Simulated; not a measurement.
Computed with an electronic-structure code, DFT PBE, scalar-relativistic, plane waves, PAW. Settings: cutoff 420 eV, Γ-centred meshes spaced at most about 0.3 Å⁻¹ (2π included), Gaussian smearing. No spin polarisation.

These are static total energies at zero pressure.

Question: Order these relaxed structures of AlIn2N3 by energy, lowest first, with the energy over the lowest of them.
A.

```
Al In N
1.0
     3.41101    0.00000    0.00000
    -1.70551    2.95402    0.00000
     0.00000    0.00000    8.45017
Al In N
1 2 3
Direct
  0.00000 0.00000 0.32989
  0.33333 0.66667 0.00975
  0.66667 0.33333 0.65475
  0.33333 0.66667 0.75402
  0.66667 0.33333 0.39355
  0.00000 0.00000 0.10805
```

B.

```
Al In N
1.0
    -1.70083    1.70083    7.28298
     1.70083   -1.70083    7.28298
     1.70083    1.70083   -7.28298
Al In N
1 2 3
Direct
  0.00000 0.00000 0.00000
  0.65847 0.65847 0.00000
  0.34153 0.34153 0.00000
  0.43431 0.93431 0.50000
  0.06569 0.56569 0.50000
  0.75000 0.25000 0.50000
```

Answer: B (0 meV/atom), A (45 meV/atom). Forms: B I-4m2; A P3m1. Counting N atoms around Al and In (those within 1.25 times the shortest such distance or 1.15 times the sum of covalent radii, 1.27 where that leaves under three): B has Al 4, In 4; A has Al 4, In 4. Both come from invented guesses. The lowest form computed isn't among them: it has Al and In ordered on wurtzite sites, space group Cmc2_1 (No. 36), 14.0 Å³/atom, is reached from a Materials Project cell and lies 57 meV/atom below the best shown.

Cells relaxed within their symmetry can be saddle points. Some candidate types were left out of the draw beforehand, so a known form may be missing.
